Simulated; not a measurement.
ScHCl under changes of volume

One of the cells (16.279 Å³/atom); the others are scaled copies at fixed shape and fractional positions:

```xyz
6
Lattice="1.7476 1.0090 9.2317 -1.7476 1.0090 9.2317 0.0000 -2.0180 9.2317" Properties=species:S:1:pos:R:3 pbc="T T T"
Sc    0.0000    0.0000    3.3613
Sc    0.0000    0.0000   24.3337
Cl    0.0000    0.0000   16.7194
Cl    0.0000    0.0000   10.9756
H     0.0000    0.0000    5.3628
H     0.0000    0.0000   22.3322
```

The cell comes from a database or a generator and needn't be the stable form of this composition.

```yaml
Program: an electronic-structure code
Functional: PBE
Potentials_or_basis: built-in PAW
Cutoff: "420 eV (not typed: the program's choice for these potentials)"
k_mesh: 9 × 9 × 9
Occupations: fermi-dirac, width 0.05 eV
Spin: no spin polarisation
```

```csv
volume (Å³/atom),energy over the lowest point (meV/atom),pressure (GPa),largest force (eV/Å)
15.302,16.53,5.2,0.438
15.627,7.76,3.5,0.268
15.953,2.36,1.9,0.112
16.279,0.00,0.5,0.072
16.604,0.38,-0.8,0.168
16.930,?,?,?
17.255,8.34,-3.0,0.409
```

Q: What does the run at 16.930 Å³/atom give?

A: Energy over the lowest point 3.25 meV/atom; pressure -2.0 GPa; largest force 0.293 eV/Å.

Worked out: A Birch-Murnaghan fit of order 3 (a polynomial in V^(-2/3)) to the other rows has its minimum at 16.39 Å³/atom with B0 = V·E''(V) = 66 GPa and B' = 4.2 at fixed shape and positions, which overstates the stiffness. It gives 3.25 meV/atom at 16.930 Å³/atom, against the run's 3.25, and -dE/dV = -2.0 GPa, against -2.0.

Energies are extrapolated to zero smearing.

Run times: 7 timed runs behind this (PBE single point; inputs of 6 atoms) took 5 to 8.3 s of wall time each (median 7.9 s), on 2 threads of Arm Neoverse V1. Launch command: `dft run input.yaml --threads 2 --pin off --max-ram 5120MiB --backend cpu --events-out ev --progress --plain --runs-dir out`. The hosts were shared with other jobs. The program was a development build.
